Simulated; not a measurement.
## How the functional moves the response of TiAl (P4/mmm) (r²SCAN, PBEsol and LDA)

```
Ti Al
1.0
     2.81227    0.00000    0.00000
     0.00000    2.81227    0.00000
     0.00000    0.00000    4.06331
Ti Al
1 1
Direct
  0.00000 0.00000 0.00000
  0.50000 0.50000 0.50000
```

This cell (16.07 Å³ an atom) was relaxed by PAW under r²SCAN, and each functional gets its own cell relaxed so. Quantity: harmonic phonons by finite displacements (negative means unstable), on a 2×2×2 q mesh.

Runs: (1) r²SCAN, all-electron LAPW, scalar-relativistic; k mesh 14×14×10, Fermi-Dirac smearing of 0.100 eV, basis error target 0.5 meV/atom. (2) PBEsol, all-electron LAPW, scalar-relativistic; k mesh 14×14×10, Fermi-Dirac smearing of 0.100 eV, basis error target 0.5 meV/atom. (3) LDA, all-electron LAPW, scalar-relativistic; k mesh 14×14×10, Fermi-Dirac smearing of 0.100 eV, basis error target 1 meV/atom.

Under r²SCAN: highest mode = 337 cm⁻¹, lowest at X = 155 cm⁻¹, lowest at M = 287 cm⁻¹, lowest at Z = 170 cm⁻¹, lowest at R = 163 cm⁻¹, lowest at A = 137 cm⁻¹, lowest optical at Γ = 278 cm⁻¹, highest at Γ = 313 cm⁻¹.

Q: Which way does PBEsol move the volume, and by how much?

A: a = 2.795, c = 4.041 Å, 15.79 Å³ an atom: 1.7 % smaller.

Q: What does PBEsol give for these quantities?

A: 

| quantity | r²SCAN | PBEsol | change |
| --- | --- | --- | --- |
| highest mode | 337 cm⁻¹ | 334 cm⁻¹ | -1 % |
| lowest at X | 155 cm⁻¹ | 149 cm⁻¹ | -4 % |
| lowest at M | 287 cm⁻¹ | 280 cm⁻¹ | -2 % |
| lowest at Z | 170 cm⁻¹ | 157 cm⁻¹ | -8 % |
| lowest at R | 163 cm⁻¹ | 158 cm⁻¹ | -3 % |
| lowest at A | 137 cm⁻¹ | 119 cm⁻¹ | -13 % |
| lowest optical at Γ | 278 cm⁻¹ | 270 cm⁻¹ | -3 % |
| highest at Γ | 313 cm⁻¹ | 310 cm⁻¹ | -1 % |

Q: Which way does LDA move the volume, and by how much?

A: a = 2.766, c = 4.004 Å, 15.32 Å³ an atom: 4.7 % smaller.

Q: What does LDA give for these quantities?

A: 

```csv
quantity,r²SCAN,LDA,change
highest mode,337 cm⁻¹,341 cm⁻¹,under 1 %
lowest at X,155 cm⁻¹,153 cm⁻¹,under 1 %
lowest at M,287 cm⁻¹,283 cm⁻¹,-1 %
lowest at Z,170 cm⁻¹,155 cm⁻¹,-9 %
lowest at R,163 cm⁻¹,160 cm⁻¹,-2 %
lowest at A,137 cm⁻¹,113 cm⁻¹,-18 %
lowest optical at Γ,278 cm⁻¹,273 cm⁻¹,-2 %
highest at Γ,313 cm⁻¹,316 cm⁻¹,under 1 %
```

Keep in mind: responses of metals move with mesh and smearing.

Wall-clock times, where recorded: PBEsol phonon run, 21 min on 2 threads of Intel Xeon Platinum 8488C (Sapphire Rapids); LDA phonon run, 27 min on one thread of Intel Xeon 6975P-C (Granite Rapids); r2SCAN phonon run, 36 min on 2 threads of Arm Neoverse V2. Launch command of the longest: `dft run input.yaml --threads 2 --pin off --max-ram 5120MiB --backend cpu --events-out ev --progress --plain --runs-dir out`. This isn't a like-for-like benchmark. The hosts were shared, so the times are rough. The program was a development build.
